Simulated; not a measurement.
# Computed properties of BaZnAsF (P4/nmm)

All numbers come from an electronic-structure code. No magnetic order and no zero-point or thermal motion.

The cell is BaZnAsF (P4/nmm) from a database of computed structures; cell and atoms were relaxed with r2SCAN. The symmetry is P4/nmm (No. 129, tetragonal); a = 4.235 Å, c = 9.557 Å in the conventional setting, 21.42 Å³ an atom. Around Ba lie 4 F at 2.63 Å and 4 As at 3.46 Å; around Zn lie 4 As at 2.58 Å; around As lie 4 Zn at 2.58 Å and 4 Ba at 3.46 Å; around F lie 4 Ba at 2.63 Å.

```xyz
8
Lattice="4.2350 0.0000 0.0000 0.0000 4.2350 0.0000 0.0000 0.0000 9.5566" Properties=species:S:1:pos:R:3 pbc="T T T"
Ba    0.0000    2.1175    7.9944
Ba    2.1175    0.0000    1.5622
Zn    2.1175    2.1175    4.7783
Zn    0.0000    0.0000    4.7783
As    0.0000    2.1175    3.3014
As    2.1175    0.0000    6.2553
F     2.1175    2.1175    0.0000
F     0.0000    0.0000    0.0000
```

Relaxed lattice by functional, symmetry kept:

| functional | k mesh | a (Å) | c (Å) | volume (Å³/atom) |
| --- | --- | --- | --- | --- |
| PBE | 6×6×4 | 4.270 | 9.614 | 21.91 |
| r2SCAN | 6×6×4 | 4.235 | 9.557 | 21.42 |
| PBEsol | 6×6×4 | 4.194 | 9.402 | 20.67 |
| LDA | 6×6×4 | 4.143 | 9.267 | 19.88 |

Gaps on the r2SCAN cell, each the least over its mesh and the special points:

| level | k mesh | gap (eV) | kind | edges | least direct gap (eV) |
| --- | --- | --- | --- | --- | --- |
| LDA | 6×6×4 | 0.13 | direct | Γ | 0.13 |
| PBE | 6×6×4 | 0.26 | direct | Γ | 0.26 |
| PBE+SOC | 6×6×4 | 0.16 | direct | Γ | 0.16 |
| r2SCAN | 6×6×4 | 0.59 | direct | Γ | 0.59 |
| HSE06 | 4×4×2 | 1.02 | direct | Γ | 1.02 |
| PBE0 | 4×4×2 | 1.67 | direct | Γ | 1.67 |
| LC-ωPBE | 4×4×2 alone | 5.17 | direct | Γ | 5.17 |

PBE, PBE+SOC: smearing of 0.02 eV; the others have fixed occupations.
Wave cutoffs: 420 eV, 500 eV (r2SCAN).
A mesh marked alone had no extra points solved.

The HSE06 gap is direct at Γ: 1.02 eV. Spin-orbit coupling changes the PBE gap by -0.10 eV, to 0.16 eV. With so small a gap spin-orbit coupling can invert the bands, which the size of the gap doesn't show: the edges may have crossed and parted again.

r2SCAN covers 43 % of the step from PBE to HSE06, while HSE06 needs about 9 times r2SCAN's cost (on a coarser mesh). For gaps to 0.1 eV, spin-orbit coupling (up to 0.10 eV here) is at the margin. All these functionals give a gap of the same kind, direct.

r2SCAN (ground state on 6×6×2): The electronic dielectric tensor ε∞ is 8.08 along x and y, 4.70 along z. Born charges, averaged over directions: Ba +3.01, Zn +1.70, As -2.87, F -1.84 e. PBE (ground state on 6×6×2): The electronic dielectric tensor ε∞ is 9.3 along x and y, 5.1 along z. Born charges, averaged over directions: Ba +3.08, Zn +1.71, As -2.90, F -1.89 e. The program warns that the response isn't settled on this k mesh.

On the PBEsol cell (a = 4.194 Å, c = 9.402 Å), with PBEsol: The zone-centre optical frequencies run from 33 to 272 cm⁻¹, none imaginary (the rest of the zone wasn't tested). With the long-range field the highest mode reaches 350 cm⁻¹. The program warns that the force constants, and all that is formed from them, aren't settled on this k mesh. ε∞: 9.38 along x and y, 5.21 along z. With the ions relaxed, ε⁰ is 19.0 along x and y, 15.0 along z. Born charges, averaged over directions: Ba +3.07, Zn +1.65, As -2.81, F -1.91 e.

Only the levels marked +SOC include spin-orbit coupling.

The meshes of the hybrids are coarse, so their gaps aren't converged to the digits shown.

Timing: 14 timed runs behind this took 6 s to 3.4 min of wall time each (median 50 s), on 4 threads of Intel Xeon Platinum 8488C (Sapphire Rapids). Of these: LDA single point (8 atoms), 6 s; r2SCAN single point (8 atoms), 9.1 s; LDA relaxation (8 atoms), 44 s; PBEsol relaxation (8 atoms), 49 s; HSE06 single point (8 atoms), 81 s; PBEsol phonon run, 2.7 min. Launch command: `dft run input.yaml --threads 4 --pin off --max-ram 7372MiB --backend cpu --events-out ev --progress --plain --runs-dir out`. This isn't a like-for-like benchmark. The hosts were shared, and the program was a development build.
